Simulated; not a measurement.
Point defect: Te on a Si site in Si

Theory: DFT PBE, scalar-relativistic, plane waves, PAW. Run with 420 eV cutoff, 3×3×3 k-mesh, Gaussian smearing of 0.01 eV, collinear spin in charge +1 alone.

Host crystal, relaxed:

```cif
data_structure
_symmetry_space_group_name_H-M 'P 1'
_symmetry_Int_Tables_number 1
_cell_length_a 3.8679
_cell_length_b 3.8679
_cell_length_c 3.8679
_cell_angle_alpha 60.000
_cell_angle_beta 60.000
_cell_angle_gamma 60.000
_cell_volume 40.92
loop_
_atom_site_label
_atom_site_type_symbol
_atom_site_fract_x
_atom_site_fract_y
_atom_site_fract_z
_atom_site_occupancy
Si1 Si 0.75000 0.75000 0.75000 1
Si2 Si 0.50000 0.50000 0.50000 1
```

Supercell of 32 atoms, rows in host cell vectors: -1 -1 3; 3 -1 -1; -1 3 -1. Atoms relax at the host's cell from a start displaced at random by 0.06 Å near the defect, so other minima may exist. The cell is small, so energies carry finite-size errors of tenths of an eV. The host's Kohn–Sham gap is 0.61 eV. Atoms are taken from and returned to the elements' standard states. Charged cells are corrected for image charges with the computed static dielectric tensor (mean 13.0) and aligned with the host's potential at far atoms (alignment terms reach 0.71 eV; the program doubts the alignment in some charges, where it is up to 0.71 eV). No band-filling term is added, and the Fermi level counts from the host's valence band top.

Spin-orbit coupling is left out, which matters for the bands and energies of heavy elements.

Defect: Te on a Si site set at (0.750, 0.750, 0.750) of the host cell. Before relaxation its nearest neighbours are 4 Si at 2.37 Å.

```json
{"charge": "+2", "E_f at the valence band top (eV)": "1.31", "over the neutral state (eV)": "-0.58", "moment (μB)": "0.00", "largest move (Å)": "0.26", "atoms near the site": "4 Si at 2.63 Å"}
{"charge": "+1", "E_f at the valence band top (eV)": "1.42", "over the neutral state (eV)": "-0.47", "moment (μB)": "0.48", "largest move (Å)": "0.28", "atoms near the site": "4 Si at 2.65 Å"}
{"charge": "0", "E_f at the valence band top (eV)": "1.89", "over the neutral state (eV)": "0.00", "moment (μB)": "0.00", "largest move (Å)": "0.30", "atoms near the site": "4 Si at 2.67 Å"}
```

Among the charges computed the stable one is +2 at the valence band top, changing to +1 at 0.11 eV, changing to 0 at 0.47 eV. In charge +1, 0 the cell has partly filled bands: a level of the defect may be part filled, the carrier may sit in the host's bands, or levels may cross between the k points, so transitions that involve it are doubtful. Without the alignment that the program doubts, the level (+1/0) would lie at 0.90 eV, outside the gap, so these runs don't decide whether the defect changes charge there. Fractional moments come from partly filled bands of the small cell.

Cost: 4 runs of about 46 core-minutes in all, on Intel Xeon Processor @ 2.10GHz (Emerald Rapids) (shared hosts).